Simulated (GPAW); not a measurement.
# PbS (Galena) (Fm-3m) in GPAW: a series of runs

One crystal, PbS (Galena), is run at these levels: PBEsol+D3(BJ), PBEsol+D4, RPBE+D3(BJ); tasks: relaxation of cell and atoms.

Program: GPAW 26.7.0. These are calculated values, not measurements. Logs are shortened: lines on timing, memory, paths and dates and some standing lists are left out, and cuts for length are marked. The log counts tension as positive stress, the text compression.

## (1) Starting point

It takes space group Fm-3m (No. 225, cubic). The conventional cell has a = 5.931 Å, b = 5.931 Å, c = 5.931 Å, α = 90.00°, β = 90.00°, γ = 90.00°. Around Pb (site symmetry m-3m) lie 6 S at 2.97 Å. Around S (site symmetry m-3m) lie 6 Pb at 2.97 Å.

## (2) Relaxation of cell and atoms, PBEsol+D3(BJ)

Contents of run.py:

```python
from ase import Atoms
from ase.calculators.mixing import SumCalculator
from ase.filters import FrechetCellFilter
from ase.io import write
from ase.optimize import LBFGS
from dftd3.ase import DFTD3
from gpaw import GPAW, PW, setup_paths

setup_paths.insert(0, '.')

atoms = Atoms(['Pb', 'S'],
              cell=[[0.0, 2.96575, 2.96575],
                    [2.96575, 0.0, 2.96575],
                    [2.96575, 2.96575, 0.0]],
              scaled_positions=[[0.0, 0.0, 0.0],
                                [0.5, 0.5, 0.5]],
              pbc=True)

calc = GPAW(mode=PW(600),
            xc='PBEsol',
            kpts={'size': (8, 8, 8), 'gamma': True},
            occupations={'name': 'fermi-dirac', 'width': 0.05},
            nbands=19,
            convergence={'density': 1e-05, 'forces': 0.0001},
            maxiter=150,
            txt='gpaw.txt')
atoms.calc = SumCalculator([calc, DFTD3(method='pbesol', damping='d3bj')])
opt = LBFGS(FrechetCellFilter(atoms), trajectory='relax.traj', logfile='-')
done = opt.run(fmax=0.02, steps=40)
calc.write('gs.gpw')
write('result.traj', atoms)
print('Converged:', done)
print('Cell:', atoms.cell.cellpar().round(4))
print('Volume:', round(atoms.get_volume(), 4))
print(atoms.get_scaled_positions().round(5))
```

Potentials or basis: PAW data sets generated in the run's folder for this functional, pw.

The run is started by

```bash
gpaw-setup -f PBEsol Pb S
OMP_NUM_THREADS=1 python run.py
```

gpaw.txt:

```text
__  _  _
 | _ |_)|_||  |
 |__||  | ||/\| - 26.7.0

Input parameters:
  mode=PW(ecut=600.0),
  convergence={'density': 1e-05, 'forces': 0.0001},
  kpts=MonkhorstPack(size=(8, 8, 8), gamma=True),
  maxiter=150,
  nbands=19,
  occupations=Occupations(name='fermi-dirac', width=0.05),
  xc=XC(name='PBEsol')

Diagonalizing LCAO Hamiltonian
Converting LCAO to pw mode

                S

       Pb

Atoms  # Å, Bohr magnetons
|   | symbol |        x |        y |        z |    initial magnetic moments |
|---|--------|----------|----------|----------|-----------------------------|
| 0 |     Pb | 0.000000 | 0.000000 | 0.000000 | ( 0.0000,  0.0000,  0.0000) |
| 1 |      S | 2.965750 | 2.965750 | 2.965750 | ( 0.0000,  0.0000,  0.0000) |

Unit cell  # Å
| periodic |        x |        y |        z |  lengths |    angles |
|----------|----------|----------|----------|----------|-----------|
|      yes | 0.000000 | 2.965750 | 2.965750 | 4.194204 | 60.000000 |
|      yes | 2.965750 | 0.000000 | 2.965750 | 4.194204 | 60.000000 |
|      yes | 2.965750 | 2.965750 | 0.000000 | 4.194204 | 60.000000 |

Number of symmetries: 48
Symmetry operations  # r_c * U_cc + t_c -> r_c
|    | kind |            matrix            |
|----|------|------------------------------|
|  0 |  σ   |  1, 0, 0,  1, 0,-1,  1,-1, 0 |
|  1 |  C2  |  1, 0, 0,  1,-1, 0,  1, 0,-1 |
|  2 |  E   |  1, 0, 0,  0, 1, 0,  0, 0, 1 |
|  3 |  σ   |  1, 0, 0,  0, 0, 1,  0, 1, 0 |
|  4 |  C4  |  1, 0,-1,  1, 0, 0,  1,-1, 0 |
|  5 |  S6  |  1, 0,-1,  1,-1, 0,  1, 0, 0 |
|  6 |  σ   |  1, 0,-1,  0, 1,-1,  0, 0,-1 |
|  7 |  C3  |  1, 0,-1,  0, 0,-1,  0, 1,-1 |
|  8 |  S6  |  1,-1, 0,  1, 0, 0,  1, 0,-1 |
[... 173 lines left out ...]
SCF iterations
|iter     | |      energy | eigst |  dens |force |
|---------|-|-------------|-------|-------|------|
|iter:   1| |  -10.061385 | -0.13 |       |      |
|iter:   2| |   -9.966162 | -1.96 | -1.19 |      |
|iter:   3| |   -9.672254 | -1.79 | -1.24 |      |
|iter:   4| |   -9.671250 | -3.87 | -1.83 |      |
|iter:   5| |   -9.671314c| -4.43 | -2.20 |      |
|iter:   6| |   -9.671331c| -5.75 | -3.23 |      |
|iter:   7| |   -9.671334c| -6.70 | -3.70 |      |
|iter:   8| |   -9.671335c| -7.83c| -4.57 |      |
|iter:   9| |   -9.671335c| -7.88c| -5.35c|      |
|iter:  10| |   -9.671335c| -8.83c| -5.81c|-22.75c|

Converged in 10 steps
Energy contributions relative to reference atoms: (reference = -577963.193590)
[... 39 lines left out ...]
Gap: 0.201 eV
Transition (v -> c):
  (s=0, k=28, n=9, [0.50, 0.50, 0.50]) -> (s=0, k=28, n=10, [0.50, 0.50, 0.50])
No difference between direct/indirect transitions

Stress tensor  # eV/Ang^3
|        x |        y |        z |
|----------|----------|----------|
| 0.006896 | 0.000000 | 0.000000 |
| 0.000000 | 0.006896 | 0.000000 |
| 0.000000 | 0.000000 | 0.006896 |

Forces  # eV/Ang
|        x |        y |        z |
|----------|----------|----------|
| -0.00000 | -0.00000 | -0.00000 |  # Pb   0
[... 272 lines left out ...]

Forces  # eV/Ang
|        x |       y |       z |
|----------|---------|---------|
|  0.00000 | 0.00000 | 0.00000 |  # Pb   0
| -0.00000 | 0.00000 | 0.00000 |  # S    1

Interpolating wave functions to new cell

                S

       Pb

Atoms  # Å, Bohr magnetons
|   | symbol |        x |        y |        z |    initial magnetic moments |
|---|--------|----------|----------|----------|-----------------------------|
| 0 |     Pb | 0.000000 | 0.000000 | 0.000000 | ( 0.0000,  0.0000,  0.0000) |
| 1 |      S | 2.908234 | 2.908234 | 2.908234 | ( 0.0000,  0.0000,  0.0000) |

Unit cell  # Å
| periodic |         x |        y |        z |  lengths |    angles |
|----------|-----------|----------|----------|----------|-----------|
|      yes | -0.000000 | 2.908234 | 2.908234 | 4.112863 | 60.000000 |
|      yes |  2.908234 | 0.000000 | 2.908234 | 4.112863 | 60.000000 |
|      yes |  2.908234 | 2.908234 | 0.000000 | 4.112863 | 60.000000 |

Number of symmetries: 48
Symmetry operations  # r_c * U_cc + t_c -> r_c
|    | kind |            matrix            |
|----|------|------------------------------|
|  0 |  σ   |  1, 0, 0,  1, 0,-1,  1,-1, 0 |
|  1 |  C2  |  1, 0, 0,  1,-1, 0,  1, 0,-1 |
|  2 |  E   |  1, 0, 0,  0, 1, 0,  0, 0, 1 |
|  3 |  σ   |  1, 0, 0,  0, 0, 1,  0, 1, 0 |
|  4 |  C4  |  1, 0,-1,  1, 0, 0,  1,-1, 0 |
|  5 |  S6  |  1, 0,-1,  1,-1, 0,  1, 0, 0 |
|  6 |  σ   |  1, 0,-1,  0, 1,-1,  0, 0,-1 |
|  7 |  C3  |  1, 0,-1,  0, 0,-1,  0, 1,-1 |
|  8 |  S6  |  1,-1, 0,  1, 0, 0,  1, 0,-1 |
[... 228 lines left out ...]
Gap: 0.039 eV
Transition (v -> c):
  (s=0, k=28, n=9, [0.50, 0.50, 0.50]) -> (s=0, k=28, n=10, [0.50, 0.50, 0.50])
No difference between direct/indirect transitions

Stress tensor  # eV/Ang^3
|         x |         y |         z |
|-----------|-----------|-----------|
| -0.015593 |  0.000000 |  0.000000 |
|  0.000000 | -0.015593 | -0.000000 |
|  0.000000 | -0.000000 | -0.015593 |

Forces  # eV/Ang
|        x |       y |       z |
|----------|---------|---------|
|  0.00000 | 0.00000 | 0.00000 |  # Pb   0
| -0.00000 | 0.00000 | 0.00000 |  # S    1

Interpolating wave functions to new cell

                S

       Pb

Atoms  # Å, Bohr magnetons
|   | symbol |        x |        y |        z |    initial magnetic moments |
|---|--------|----------|----------|----------|-----------------------------|
| 0 |     Pb | 0.000000 | 0.000000 | 0.000000 | ( 0.0000,  0.0000,  0.0000) |
| 1 |      S | 2.910605 | 2.910605 | 2.910605 | ( 0.0000,  0.0000,  0.0000) |

Unit cell  # Å
| periodic |         x |        y |        z |  lengths |    angles |
|----------|-----------|----------|----------|----------|-----------|
|      yes | -0.000000 | 2.910605 | 2.910605 | 4.116217 | 60.000000 |
|      yes |  2.910605 | 0.000000 | 2.910605 | 4.116217 | 60.000000 |
|      yes |  2.910605 | 2.910605 | 0.000000 | 4.116217 | 60.000000 |

Number of symmetries: 48
Symmetry operations  # r_c * U_cc + t_c -> r_c
|    | kind |            matrix            |
|----|------|------------------------------|
|  0 |  σ   |  1, 0, 0,  1, 0,-1,  1,-1, 0 |
|  1 |  C2  |  1, 0, 0,  1,-1, 0,  1, 0,-1 |
|  2 |  E   |  1, 0, 0,  0, 1, 0,  0, 0, 1 |
|  3 |  σ   |  1, 0, 0,  0, 0, 1,  0, 1, 0 |
|  4 |  C4  |  1, 0,-1,  1, 0, 0,  1,-1, 0 |
|  5 |  S6  |  1, 0,-1,  1,-1, 0,  1, 0, 0 |
|  6 |  σ   |  1, 0,-1,  0, 1,-1,  0, 0,-1 |
|  7 |  C3  |  1, 0,-1,  0, 0,-1,  0, 1,-1 |
|  8 |  S6  |  1,-1, 0,  1, 0, 0,  1, 0,-1 |
[... 226 lines left out ...]
Gap: 0.028 eV
Transition (v -> c):
  (s=0, k=28, n=9, [0.50, 0.50, 0.50]) -> (s=0, k=28, n=10, [0.50, 0.50, 0.50])
No difference between direct/indirect transitions

Stress tensor  # eV/Ang^3
|         x |         y |         z |
|-----------|-----------|-----------|
| -0.014554 | -0.000000 | -0.000000 |
| -0.000000 | -0.014554 | -0.000000 |
| -0.000000 | -0.000000 | -0.014554 |

Forces  # eV/Ang
|       x |       y |       z |
|---------|---------|---------|
| 0.00000 | 0.00000 | 0.00000 |  # Pb   0
| 0.00000 | 0.00000 | 0.00000 |  # S    1

# Writing to gs.gpw (mode='')
```

stdout:

```text
Step          Energy          fmax
LBFGS:    0      -10.328137        0.518415
LBFGS:    1      -10.338370        0.420393
LBFGS:    2      -10.356863        0.022745
LBFGS:    3      -10.356947        0.000982
Converged: True
Cell: [ 4.1162  4.1162  4.1162 60.     60.     60.    ]
Volume: 49.3151
[[0.  0.  0. ]
 [0.5 0.5 0.5]]
```

Run time: 71 s. Hardware: 1 thread of Arm Neoverse V1, shared host; peak memory 0.22 GiB.

What came out:

| Quantity | Value |
| --- | --- |
| Free energy | -10.3575 eV |
| Relaxed volume | 24.66 Å³/atom |
| Relaxed cell | a = 4.116 Å, b = 4.116 Å, c = 4.116 Å, α = 60.00°, β = 60.00°, γ = 60.00° |
| Space group after relaxing (to 0.05 Å) | Fm-3m (No. 225) |
| Energy gained by relaxing | 14.4 meV/atom |
| Ionic steps | 4 |
| Pressure after relaxing | 0.0 GPa |
| Band gap on the k mesh | 0.03 eV, direct |
| Dispersion energy per atom | -0.348 eV |

The path:
| step | energy change (eV) | largest force (eV/Å) | pressure (GPa) | volume (Å³) |
| --- | --- | --- | --- | --- |
| 1 | 0.0000 | 0.0000 | -3.18 | 52.17 |
| 2 | -0.0102 | 0.0000 | -2.61 | 51.60 |
| 3 | -0.0287 | 0.0000 | 0.15 | 49.19 |
| 4 | -0.0288 | 0.0000 | -0.01 | 49.32 |

Final structure:
```yaml
crystal:
  lattice:
    - [0.00000, 2.91061, 2.91061]
    - [2.91061, 0.00000, 2.91061]
    - [2.91061, 2.91061, 0.00000]
  atoms:
    - { symbol: Pb, position: [0.00000, 0.00000, 0.00000] }
    - { symbol: S, position: [0.50000, 0.50000, 0.50000] }
```

Caveat: the real-space grid changes only in steps as the cell moves; spin-orbit coupling is left out, which as a rule narrows the gap of such compounds by several tenths of an eV. A k mesh can miss the band edges.

## (3) Relaxation of cell and atoms, PBEsol+D4, target pressure 1 GPa, at which the enthalpy is minimised

Contents of run.py:

```python
from ase.calculators.mixing import SumCalculator
from ase.filters import FrechetCellFilter
from ase.io import read, write
from ase.optimize import LBFGS
from ase.units import GPa
from dftd4.ase import DFTD4
from gpaw import GPAW, PW, setup_paths

setup_paths.insert(0, '.')

atoms = read('PbS.xyz')

calc = GPAW(mode=PW(600),
            xc='PBEsol',
            kpts={'size': (8, 8, 8), 'gamma': True},
            occupations={'name': 'fermi-dirac', 'width': 0.05},
            nbands=19,
            convergence={'density': 1e-05, 'forces': 0.0001},
            maxiter=150,
            txt='gpaw.txt')
atoms.calc = SumCalculator([calc, DFTD4(method='pbesol')])
opt = LBFGS(FrechetCellFilter(atoms, scalar_pressure=1 * GPa), trajectory='relax.traj', logfile='-')
done = opt.run(fmax=0.02, steps=40)
calc.write('gs.gpw')
write('result.traj', atoms)
print('Converged:', done)
print('Cell:', atoms.cell.cellpar().round(4))
print('Volume:', round(atoms.get_volume(), 4))
print(atoms.get_scaled_positions().round(5))
```

Contents of PbS.xyz:

```xyz
2
Lattice="0.0000000000 2.9657500000 2.9657500000 2.9657500000 0.0000000000 2.9657500000 2.9657500000 2.9657500000 0.0000000000" Properties=species:S:1:pos:R:3 pbc="T T T"
Pb     0.0000000000      0.0000000000      0.0000000000
S      2.9657500000      2.9657500000      2.9657500000
```

Potentials or basis: PAW data sets generated in the run's folder for this functional, pw.

The run is started by

```bash
gpaw-setup -f PBEsol Pb S
OMP_NUM_THREADS=1 python run.py
```

Wall time 2.1 min (1 thread of Arm Neoverse V1, shared host); peak memory 0.25 GiB.

The run converged. Its results:

| Quantity | Value |
| --- | --- |
| Free energy | -10.1226 eV |
| Relaxed volume | 24.64 Å³/atom |
| Relaxed cell | a = 4.115 Å, b = 4.115 Å, c = 4.115 Å, α = 60.00°, β = 60.00°, γ = 60.00° |
| Space group after relaxing (to 0.05 Å) | Fm-3m (No. 225) |
| Energy change on relaxing (the enthalpy is what falls) | -6.4 meV/atom |
| Ionic steps | 4 |
| Pressure after relaxing | 1.0 GPa |
| Band gap on the k mesh | 0.03 eV, direct |
| Dispersion energy per atom | -0.231 eV |

Step by step:
```
step  energy change (eV)  largest force (eV/Å)  pressure (GPa)  volume (Å³)
   1              0.0000                0.0000           -2.35        52.17
   2             -0.0075                0.0000           -1.73        51.57
   3             -0.0119                0.0000            1.16        49.14
   4             -0.0128                0.0000            0.99        49.27
```

Final structure:
```
Pb S
1.0
     0.00000    2.90975    2.90975
     2.90975    0.00000    2.90975
     2.90975    2.90975    0.00000
Pb S
1 1
Direct
  0.00000 0.00000 0.00000
  0.50000 0.50000 0.50000
```

Levels at points of the mesh, in eV from the valence-band top:
```tsv
k point	band 6	band 7	band 8	band 9	band 10	band 11	band 12	band 13	band 14	band 15
(0.00, 0.00, 0.00)	-14.22	-5.97	-2.56	-2.56	-2.56	5.22	5.22	5.22	6.37	6.37
(0.50, 0.00, 0.00)	-12.82	-9.28	-2.11	-2.11	0.00	0.03	1.65	1.65	8.48	9.81
(0.50, 0.50, 0.00)	-12.26	-7.33	-5.86	-3.94	-3.94	3.37	5.62	5.76	5.76	10.96
(0.50, 0.50, 0.50)	-12.82	-9.28	-2.11	-2.11	0.00	0.03	1.65	1.65	8.48	9.81
```

Caveat: the real-space grid changes only in steps as the cell moves; spin-orbit coupling is left out, which as a rule narrows the gap of such compounds by several tenths of an eV.

## (4) Relaxation of cell and atoms, RPBE+D3(BJ)

Contents of run.py:

```python
from ase.calculators.mixing import SumCalculator
from ase.filters import FrechetCellFilter
from ase.io import read, write
from ase.optimize import BFGS
from dftd3.ase import DFTD3
from gpaw import GPAW, PW

atoms = read('PbS.xyz')

calc = GPAW(mode=PW(600),
            xc='RPBE',
            kpts={'size': (8, 8, 8), 'gamma': True},
            occupations={'name': 'fermi-dirac', 'width': 0.05},
            nbands=19,
            convergence={'density': 1e-05, 'forces': 0.0001},
            maxiter=150,
            txt='gpaw.txt')
atoms.calc = SumCalculator([calc, DFTD3(method='rpbe', damping='d3bj')])
opt = BFGS(FrechetCellFilter(atoms), trajectory='relax.traj', logfile='-')
done = opt.run(fmax=0.01, steps=40)
calc.write('gs.gpw')
write('result.traj', atoms)
print('Converged:', done)
print('Cell:', atoms.cell.cellpar().round(4))
print('Volume:', round(atoms.get_volume(), 4))
print(atoms.get_scaled_positions().round(5))
```

PbS.xyz is that of step 3.

Potentials or basis: the program's PAW data sets (release 1.2.1) made for this functional, pw.

The run is started by

```bash
OMP_NUM_THREADS=1 python run.py
```

Run time: 90 s. Hardware: 1 thread of Arm Neoverse V1, shared host; peak memory 0.22 GiB.

Results (log left out):

| Property | Result |
| --- | --- |
| Free energy | -11.7882 eV |
| Relaxed volume | 21.62 Å³/atom |
| Relaxed cell | a = 3.940 Å, b = 3.940 Å, c = 3.940 Å, α = 60.00°, β = 60.00°, γ = 60.00° |
| Space group after relaxing (to 0.05 Å) | Fm-3m (No. 225) |
| Energy gained by relaxing | 177.2 meV/atom |
| Ionic steps | 5 |
| Pressure after relaxing | 0.0 GPa |
| Band gap on the k mesh | 0.54 eV, direct |
| Dispersion energy per atom | -2.074 eV |

Step by step:
| step | energy change (eV) | largest force (eV/Å) | pressure (GPa) | volume (Å³) |
| --- | --- | --- | --- | --- |
| 1 | 0.0000 | 0.0000 | -10.82 | 52.17 |
| 2 | -0.1215 | 0.0000 | -9.35 | 50.24 |
| 3 | -0.3369 | 0.0000 | 3.55 | 41.65 |
| 4 | -0.3538 | 0.0000 | -0.64 | 43.56 |
| 5 | -0.3544 | 0.0000 | -0.03 | 43.25 |

Final structure:
```yaml
crystal:
  lattice:
    - [0.00000, 2.78598, 2.78598]
    - [2.78598, 0.00000, 2.78598]
    - [2.78598, 2.78598, 0.00000]
  atoms:
    - { symbol: Pb, position: [0.00000, 0.00000, 0.00000] }
    - { symbol: S, position: [0.50000, 0.50000, 0.50000] }
```

Levels at points of the mesh, in eV from the valence-band top:
| k point | band 8 | band 9 | band 10 | band 11 | band 12 | band 13 |
| --- | --- | --- | --- | --- | --- | --- |
| (0.00, 0.00, 0.00) | -3.09 | -3.09 | -3.09 | 5.95 | 5.95 | 5.95 |
| (0.50, 0.50, 0.00) | -6.83 | -4.67 | -4.67 | 3.15 | 6.41 | 6.61 |
| (0.50, 0.50, 0.50) | -2.50 | -2.50 | 0.00 | 0.54 | 1.59 | 1.59 |

Caveat: the real-space grid changes only in steps as the cell moves; the volume moved by over 15 % at a fixed basis, so the end points are rough; spin-orbit coupling is left out, which as a rule narrows the gap of such compounds by several tenths of an eV; the volume moved by -17 % from the deposited cell, more than functionals usually miss. A k mesh can miss the band edges.

## (5) Summary

```tsv
level	potentials or basis	cell	optimizer	fmax	target pressure	gap on the mesh (eV)	pressure (GPa)	relaxed volume (Å³/atom)
PBEsol+D3(BJ)	PAW data sets generated in the run's folder for this functional, pw	relaxed	LBFGS	0.02 eV/Å	-	0.03	0.0	24.66
PBEsol+D4	PAW data sets generated in the run's folder for this functional, pw	relaxed to 1 GPa	LBFGS	0.02 eV/Å	1 GPa	0.03	1.0	-
RPBE+D3(BJ)	the program's PAW data sets (release 1.2.1) made for this functional, pw	relaxed	BFGS	0.01 eV/Å	-	0.54	0.0	21.62
```

Alike in all rows: task relaxation of cell and atoms; no spin polarisation; k mesh 8 × 8 × 8; cutoff (eV) 600; smearing fermi-dirac 0.05 eV.

Caveats: the real-space grid changes only in steps as the cell moves; spin-orbit coupling is left out, which as a rule narrows the gap of such compounds by several tenths of an eV; the volume moved by over 15 % at a fixed basis, so the end points are rough (some runs); the volume moved by -17 % from the deposited cell, more than functionals usually miss (some runs).

Total energies depend on the potentials used, so only differences within one code and one set of settings carry meaning.
